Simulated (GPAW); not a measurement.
# Ag (Fm-3m) in GPAW: a series of runs, part 2 of 2

GPAW 26.7.0. The steps go on from the part before.

## Step 3: Equation of state, r2SCAN

run.py

```python
from ase import Atoms
from ase.eos import EquationOfState
from ase.io import Trajectory
from ase.units import GPa
from gpaw import GPAW, PW

atoms = Atoms(['Ag'],
              cell=[[0.0, 2.04275, 2.04275],
                    [2.04275, 0.0, 2.04275],
                    [2.04275, 2.04275, 0.0]],
              scaled_positions=[[0.0, 0.0, 0.0]],
              pbc=True)

traj = Trajectory('eos.traj', 'w')
volumes, energies = [], []
for x in [0.94, 0.96, 0.98, 1.0, 1.02, 1.04, 1.06]:
    a = atoms.copy()
    a.set_cell(atoms.cell * x**(1 / 3), scale_atoms=True)
    calc = GPAW(mode=PW(600),
                xc='MGGA_X_R2SCAN+MGGA_C_R2SCAN',
                kpts={'size': (11, 11, 11), 'gamma': True},
                occupations={'name': 'fermi-dirac', 'width': 0.05},
                nbands=18,
                convergence={'density': 1e-05, 'energy': 1e-05},
                maxiter=150,
                txt=f'eos-{x:.2f}.txt')
    a.calc = calc
    energies.append(a.get_potential_energy(force_consistent=True))
    volumes.append(a.get_volume())
    p = -a.get_stress()[:3].mean() / GPa
    calc.write(f'eos-{x:.2f}.gpw')
    traj.write(a)
    print(f'{x:.2f} {volumes[-1]:10.4f} A^3 {energies[-1]:14.6f} eV {p:9.3f} GPa', flush=True)

v0, e0, B = EquationOfState(volumes, energies, eos='birchmurnaghan').fit()
print(f'V0 = {v0:.4f} A^3, E0 = {e0:.6f} eV, B0 = {B / GPa:.2f} GPa')
```

Potentials or basis: GPAW PAW data sets (gpaw-data 1.2.1), pw.

Launch:

```console
$ OMP_NUM_THREADS=1 python run.py
```

Standard output:

```text
__  _  _
 | _ |_)|_||  |
 |__||  | ||/\| - 26.7.0

Input parameters:
  mode=PW(ecut=600.0),
  convergence={'density': 1e-05, 'energy': 1e-05},
  kpts=MonkhorstPack(size=(11, 11, 11), gamma=True),
  maxiter=150,
  nbands=18,
  occupations=Occupations(name='fermi-dirac', width=0.05),
  xc=XC(name='MGGA_X_R2SCAN+MGGA_C_R2SCAN')

Diagonalizing LCAO Hamiltonian
Converting LCAO to pw mode

       Ag

Atoms  # Å, Bohr magnetons
|   | symbol |        x |        y |        z |    initial magnetic moments |
|---|--------|----------|----------|----------|-----------------------------|
| 0 |     Ag | 0.000000 | 0.000000 | 0.000000 | ( 0.0000,  0.0000,  0.0000) |

Unit cell  # Å
| periodic |        x |        y |        z |  lengths |    angles |
|----------|----------|----------|----------|----------|-----------|
|      yes | 0.000000 | 2.001050 | 2.001050 | 2.829911 | 60.000000 |
|      yes | 2.001050 | 0.000000 | 2.001050 | 2.829911 | 60.000000 |
|      yes | 2.001050 | 2.001050 | 0.000000 | 2.829911 | 60.000000 |

Number of symmetries: 48
Symmetry operations  # r_c * U_cc + t_c -> r_c
|    | kind |            matrix            |
|----|------|------------------------------|
|  0 |  σ   |  1, 0, 0,  1, 0,-1,  1,-1, 0 |
|  1 |  C2  |  1, 0, 0,  1,-1, 0,  1, 0,-1 |
|  2 |  E   |  1, 0, 0,  0, 1, 0,  0, 0, 1 |
|  3 |  σ   |  1, 0, 0,  0, 0, 1,  0, 1, 0 |
|  4 |  C4  |  1, 0,-1,  1, 0, 0,  1,-1, 0 |
|  5 |  S6  |  1, 0,-1,  1,-1, 0,  1, 0, 0 |
|  6 |  σ   |  1, 0,-1,  0, 1,-1,  0, 0,-1 |
|  7 |  C3  |  1, 0,-1,  0, 0,-1,  0, 1,-1 |
|  8 |  S6  |  1,-1, 0,  1, 0, 0,  1, 0,-1 |
|  9 |  C4  |  1,-1, 0,  1, 0,-1,  1, 0, 0 |
| 10 |  C3  |  1,-1, 0,  0,-1, 1,  0,-1, 0 |
| 11 |  σ   |  1,-1, 0,  0,-1, 0,  0,-1, 1 |
| 12 |  σ   |  0, 1, 0,  1, 0, 0,  0, 0, 1 |
| 13 |  C4  |  0, 1, 0,  0, 1,-1, -1, 1, 0 |
| 14 |  C3  |  0, 1, 0,  0, 0, 1,  1, 0, 0 |
| 15 |  S6  |  0, 1, 0, -1, 1, 0,  0, 1,-1 |
| 16 |  C2  |  0, 1,-1,  1, 0,-1,  0, 0,-1 |
| 17 |  σ   |  0, 1,-1,  0, 1, 0, -1, 1, 0 |
| 18 |  S4  |  0, 1,-1,  0, 0,-1,  1, 0,-1 |
| 19 |  C4  |  0, 1,-1, -1, 1, 0,  0, 1, 0 |
| 20 |  C3  |  0, 0, 1,  1, 0, 0,  0, 1, 0 |
| 21 |  σ   |  0, 0, 1,  0, 1, 0,  1, 0, 0 |
| 22 |  S6  |  0, 0, 1,  0,-1, 1, -1, 0, 1 |
| 23 |  C4  |  0, 0, 1, -1, 0, 1,  0,-1, 1 |
| 24 |  S4  |  0, 0,-1,  1, 0,-1,  0, 1,-1 |
| 25 |  C3  |  0, 0,-1,  0, 1,-1,  1, 0,-1 |
| 26 |  C2  |  0, 0,-1,  0,-1, 0, -1, 0, 0 |
| 27 |  S6  |  0, 0,-1, -1, 0, 0,  0,-1, 0 |
| 28 |  S4  |  0,-1, 1,  1,-1, 0,  0,-1, 0 |
| 29 |  C4  |  0,-1, 1,  0, 0, 1, -1, 0, 1 |
| 30 |  C2  |  0,-1, 1,  0,-1, 0,  1,-1, 0 |
| 31 |  σ   |  0,-1, 1, -1, 0, 1,  0, 0, 1 |
| 32 |  C3  |  0,-1, 0,  1,-1, 0,  0,-1, 1 |
| 33 |  S6  |  0,-1, 0,  0, 0,-1, -1, 0, 0 |
[... 76 lines left out ...]
    | kind |    occ | energy [eV] | rcut [Å] |
    |------|--------|-------------|----------|
    |   5s |  1.000 |      -4.401 |    1.286 |
    |   4p |  6.000 |     -58.577 |    1.328 |
    |   5p |  0.000 |      -0.738 |    1.328 |
    |   4d | 10.000 |      -7.446 |    1.180 |
    |    s |        |      22.811 |    1.286 |
    |    d |        |      19.766 |    1.180 |

    Using partial waves for Ag as LCAO basis

Reference energy: -144597.826354  # eV

eigensolver:
  PPCG
  Converge bands: occupied
  niter=2

density mixing:
  MSR1-Mixer
  Pratt-step length: 0.05
  Maximum mixing coefficient: 0.75
  Old densities: 10
  SVD Regularization: 0.005
  Good broyden scale: 1.0
  Trust region scale: 1.0
  Backstep threshold: 4.0
  History deletion threshold: 6.0
  Fourier metric: weight=20.0, sigma=0.015

occupation numbers:
  Fermi-Dirac:
    width: 0.0500  # eV

poisson solver:
  ecut: 4800.0  # eV

xc functional:
  name: MGGA_X_R2SCAN+MGGA_C_R2SCAN with 2 nearest neighbor stencil

convergence criteria:
- Maximum integral of absolute [dens]ity change: 1e-05 electrons / valence electron
- Maximum [total energy] change in last 3 cyles: 1e-05 eV / valence electron
- Maximum integral of absolute [eigenst]ate change: 4e-08 eV^2 / valence electron
maximum number of iterations: 150

SCF iterations
|iter     | |      energy | eigst |  dens |
|---------|-|-------------|-------|-------|
|iter:   1| |  -20.703049 | -0.38 |       |
|iter:   2| |  -16.461333 | -1.76 | -1.29 |
|iter:   3| |  -16.429009 | -3.99 | -1.49 |
|iter:   4| |  -16.397806 | -3.96 | -1.61 |
|iter:   5| |  -16.398325 | -3.78 | -1.88 |
|iter:   6| |  -16.403400 | -3.84 | -2.36 |
|iter:   7| |  -16.402130 | -4.45 | -2.48 |
|iter:   8| |  -16.401948 | -5.99 | -2.84 |
|iter:   9| |  -16.401958 | -6.92 | -3.63 |
|iter:  10| |  -16.401959c| -7.60c| -4.04 |
|iter:  11| |  -16.401959c| -7.53c| -4.82 |
|iter:  12| |  -16.401959c| -8.60c| -5.84c|

Converged in 12 steps
Energy contributions relative to reference atoms: (reference = -144597.826354)

Energy contributions:
  Kinetic:           7.251985
  Coulomb:          -7.130270
  Zero:              0.148261
  External:          0.000000
  Xc:              -16.670981
  Entropy:          -0.001909
  Spinorbit:         0.000000
  ----------------------------
  Free energy:     -16.402914
  Extrapolated:    -16.401959

dipole moment: (-12.468410, -12.468410, -12.468410)  # |e|*Ang

Fermi level: 9.387
Eigenvalues  # (at kpt = [0.000, 0.000, 0.000])
| band index |      eig [eV] | occ [0-2] |
|------------|---------------|-----------|
|          0 |       -48.217 |     2.000 |
|          1 |       -48.217 |     2.000 |
|          2 |       -48.217 |     2.000 |
|          3 |         0.680 |     2.000 |
|          4 |         3.749 |     2.000 |
|          5 |         3.749 |     2.000 |
[... 10 lines left out ...]
|         16 |        36.412 |     0.000 |
|         17 |        42.359 |     0.000 |

No gap
No difference between direct/indirect transitions

Stress tensor  # eV/Ang^3
|         x |         y |         z |
|-----------|-----------|-----------|
| -0.062408 |  0.000000 |  0.000000 |
|  0.000000 | -0.062408 |  0.000000 |
|  0.000000 |  0.000000 | -0.062408 |

# Writing to eos-0.94.gpw (mode='')
```

eos-0.98.txt:

```text
SCF iterations
|iter     | |      energy | eigst |  dens |
|---------|-|-------------|-------|-------|
|iter:   1| |  -20.747630 | -0.41 |       |
|iter:   2| |  -16.485006 | -1.77 | -1.29 |
|iter:   3| |  -16.455750 | -3.97 | -1.50 |
|iter:   4| |  -16.426752 | -3.99 | -1.62 |
|iter:   5| |  -16.427981 | -3.78 | -1.88 |
[... 33 lines left out ...]
|          4 |         3.319 |     2.000 |
|          5 |         3.319 |     2.000 |
[... 10 lines left out ...]
|         16 |        35.072 |     0.000 |
|         17 |        40.615 |     0.000 |

No gap
No difference between direct/indirect transitions

Stress tensor  # eV/Ang^3
|         x |         y |         z |
|-----------|-----------|-----------|
| -0.025456 |  0.000000 |  0.000000 |
|  0.000000 | -0.025456 |  0.000000 |
|  0.000000 |  0.000000 | -0.025456 |

# Writing to eos-0.98.gpw (mode='')
```

Results:

* Equilibrium volume: 17.32 Å³/atom (rough: see the caveat)
* Bulk modulus: 101 GPa (rough)

Energy against volume, from the lowest point:
```tsv
volume (Å³/atom)	energy (meV/atom)
16.025	37.50
16.366	19.11
16.707	7.49
17.048	1.36
17.389	0.00
17.730	2.77
18.071	9.13
```

Caveat: the PAW data sets were made with another functional, which shifts forces and pressure a little.

## Step 4: Equation of state, revTPSS

run.py, as its differences from that of step 3:

```diff
@@ -1,4 +1,3 @@
-from ase import Atoms
 from ase.eos import EquationOfState
-from ase.io import Trajectory
+from ase.io import Trajectory, read
 from ase.units import GPa
@@ -6,8 +5,3 @@
 
-atoms = Atoms(['Ag'],
-              cell=[[0.0, 2.04275, 2.04275],
-                    [2.04275, 0.0, 2.04275],
-                    [2.04275, 2.04275, 0.0]],
-              scaled_positions=[[0.0, 0.0, 0.0]],
-              pbc=True)
+atoms = read('Ag.cif')
 
@@ -19,3 +13,3 @@
     calc = GPAW(mode=PW(600),
-                xc='MGGA_X_R2SCAN+MGGA_C_R2SCAN',
+                xc='MGGA_X_REVTPSS+MGGA_C_REVTPSS',
                 kpts={'size': (11, 11, 11), 'gamma': True},
@@ -24,2 +18,3 @@
                 convergence={'density': 1e-05, 'energy': 1e-05},
+                eigensolver='davidson',
                 maxiter=150,
```

Ag.cif

```cif
data_Ag
_cell_length_a 2.88888475
_cell_length_b 2.88888475
_cell_length_c 2.88888475
_cell_angle_alpha 60.00000000
_cell_angle_beta 60.00000000
_cell_angle_gamma 60.00000000
_space_group_name_H-M_alt 'P1'
_space_group_name_Hall 'P 1'
_space_group_IT_number 1
loop_
_space_group_symop_operation_xyz
'x,y,z'
loop_
_atom_site_label
_atom_site_type_symbol
_atom_site_symmetry_multiplicity
_atom_site_Wyckoff_symbol
_atom_site_fract_x
_atom_site_fract_y
_atom_site_fract_z
_atom_site_occupancy
Ag1 Ag 1 a 0.0000000000 0.0000000000 0.0000000000 1
```

Launch:

```console
$ OMP_NUM_THREADS=1 python run.py
```

The run converged. Its results:

```yaml
Equilibrium_volume: "16.50 Å³/atom (rough: see the caveat)"
Bulk_modulus: 120 GPa (rough)
```

Energy against volume, from the lowest point:
```
volume (Å³/atom)  energy (meV/atom)
          16.025               4.93
          16.366               0.00
          16.707               0.33
          17.048               5.71
          17.389              15.48
          17.730              29.02
          18.071              45.80
```

Caveat: the PAW data sets were made with another functional, which shifts forces and pressure a little.

## Step 5: Band structure, C09-vdW, spin-orbit coupling, no magnetisation

run.py

```python
import numpy as np
from ase import Atoms
from ase.dft.bandgap import bandgap
from ase.io import write
from gpaw import GPAW, PW
from gpaw.spinorbit import soc_eigenstates

atoms = Atoms(['Ag'],
              cell=[[0.0, 2.04275, 2.04275],
                    [2.04275, 0.0, 2.04275],
                    [2.04275, 2.04275, 0.0]],
              scaled_positions=[[0.0, 0.0, 0.0]],
              pbc=True)

calc = GPAW(mode=PW(600),
            xc={'name': 'C09-vdW', 'backend': 'libvdwxc'},
            kpts={'size': (11, 11, 11), 'gamma': True},
            occupations={'name': 'fermi-dirac', 'width': 0.05},
            nbands=18,
            convergence={'density': 1e-05, 'energy': 1e-05},
            maxiter=150,
            txt='gpaw.txt')
atoms.calc = calc
energy = atoms.get_potential_energy()
forces = atoms.get_forces()
calc.write('gs.gpw')
write('result.traj', atoms)
print(f'Energy: {energy:.6f} eV')
print('Forces (eV/A):')
print(forces.round(4))
print('Fermi level:', round(calc.get_fermi_level(), 4), 'eV')
print(f'Gap: {bandgap(calc)[0]:.4f} eV, direct: {bandgap(calc, direct=True)[0]:.4f} eV')

path = atoms.cell.bandpath('GXWKGLUWLK,UX', npoints=100, eps=1e-4)
bs_calc = calc.fixed_density(kpts=path, symmetry='off', nbands=26,
                             convergence={'bands': 'CBM+6.0', 'eigenstates': 1e-6}, txt='bands.txt')
bs = bs_calc.band_structure()
bs.write('bs.json')
print(f'Gap on the path: {bandgap(bs_calc)[0]:.4f} eV')

soc = soc_eigenstates(bs_calc, theta=90, phi=0)
np.savetxt('soc_bands.dat', soc.eigenvalues(), fmt='%.4f')
mesh = soc_eigenstates('gs.gpw', theta=90, phi=0)
np.savetxt('soc_mesh.dat', mesh.eigenvalues(), fmt='%.4f')
print('Fermi level with spin-orbit coupling:', round(mesh.fermi_level, 4), 'eV')
```

Launch:

```console
$ OMP_NUM_THREADS=1 python run.py
```

Results (log left out):

* Free energy: 46.0243 eV
* Band gap along the path: none (metal or under the smearing width)

Levels at the corners of the path, in eV from the Fermi level:
| point | band 13 | band 14 | band 15 | band 16 | band 17 | band 18 | band 19 | band 20 |
| --- | --- | --- | --- | --- | --- | --- | --- | --- |
| Γ | -4.83 | -4.83 | -3.95 | -3.95 | -3.95 | -3.95 | 16.07 | 16.07 |
| X | -3.12 | -3.12 | -2.78 | -2.78 | 1.33 | 1.33 | 6.51 | 6.51 |
| W | -3.96 | -3.96 | -2.97 | -2.97 | 5.55 | 5.55 | 5.88 | 5.88 |
| K | -3.79 | -3.79 | -3.23 | -3.23 | 4.04 | 4.04 | 5.02 | 5.02 |
| Γ | -4.83 | -4.83 | -3.95 | -3.95 | -3.95 | -3.95 | 16.07 | 16.07 |
| L | -3.30 | -3.30 | -3.08 | -3.08 | -0.67 | -0.67 | 3.38 | 3.38 |
| U | -3.79 | -3.79 | -3.23 | -3.23 | 4.04 | 4.04 | 5.02 | 5.02 |
| W | -3.96 | -3.96 | -2.97 | -2.97 | 5.55 | 5.55 | 5.88 | 5.88 |
| L | -3.30 | -3.30 | -3.08 | -3.08 | -0.67 | -0.67 | 3.38 | 3.38 |
| K | -3.79 | -3.79 | -3.23 | -3.23 | 4.04 | 4.04 | 5.02 | 5.02 |
| U | -3.79 | -3.79 | -3.23 | -3.23 | 4.04 | 4.04 | 5.02 | 5.02 |
| X | -3.12 | -3.12 | -2.78 | -2.78 | 1.33 | 1.33 | 6.51 | 6.51 |

Caveat: spin-orbit coupling was added after a scalar SCF, so levels and gaps hold it while energy, forces, pressure and moments don't; this program's spin-orbit splittings come out too wide for heavy elements; the PAW data sets were made with another functional, which shifts forces and pressure a little.

## Step 6: Equation of state, RPBE+D3(BJ)

run.py

```python
from ase.calculators.mixing import SumCalculator
from ase.eos import EquationOfState
from ase.io import Trajectory
from ase.spacegroup import crystal
from ase.units import GPa
from dftd3.ase import DFTD3
from gpaw import GPAW, PW

# Ag 4a
atoms = crystal(['Ag'],
                basis=[[0.0, 0.0, 0.0]],
                spacegroup=225, setting=1,  # Fm-3m
                cellpar=[4.0855, 4.0855, 4.0855, 90.0, 90.0, 90.0],
                primitive_cell=True)

traj = Trajectory('eos.traj', 'w')
volumes, energies = [], []
for x in [0.94, 0.96, 0.98, 1.0, 1.02, 1.04, 1.06]:
    a = atoms.copy()
    a.set_cell(atoms.cell * x**(1 / 3), scale_atoms=True)
    calc = GPAW(mode=PW(600),
                xc='RPBE',
                kpts={'size': (11, 11, 11), 'gamma': True},
                occupations={'name': 'fermi-dirac', 'width': 0.05},
                nbands=18,
                convergence={'density': 1e-05, 'energy': 1e-05},
                maxiter=150,
                txt=f'eos-{x:.2f}.txt')
    a.calc = SumCalculator([calc, DFTD3(method='rpbe', damping='d3bj')])
    energies.append(a.get_potential_energy())
    volumes.append(a.get_volume())
    p = -a.get_stress()[:3].mean() / GPa
    calc.write(f'eos-{x:.2f}.gpw')
    traj.write(a)
    print(f'{x:.2f} {volumes[-1]:10.4f} A^3 {energies[-1]:14.6f} eV {p:9.3f} GPa', flush=True)

v0, e0, B = EquationOfState(volumes, energies, eos='birchmurnaghan').fit()
print(f'V0 = {v0:.4f} A^3, E0 = {e0:.6f} eV, B0 = {B / GPa:.2f} GPa')
```

Potentials or basis: the program's PAW data sets (release 1.2.1) made for this functional, pw.

Launch:

```console
$ OMP_NUM_THREADS=1 python run.py
```

It converged, with:

- Equilibrium volume: outside the volumes run

Energy against volume, from the lowest point:
```tsv
volume (Å³/atom)	energy (meV/atom)
16.025	0.00
16.366	46.00
16.707	96.34
17.048	150.35
17.389	207.38
17.730	266.90
18.071	328.42
```
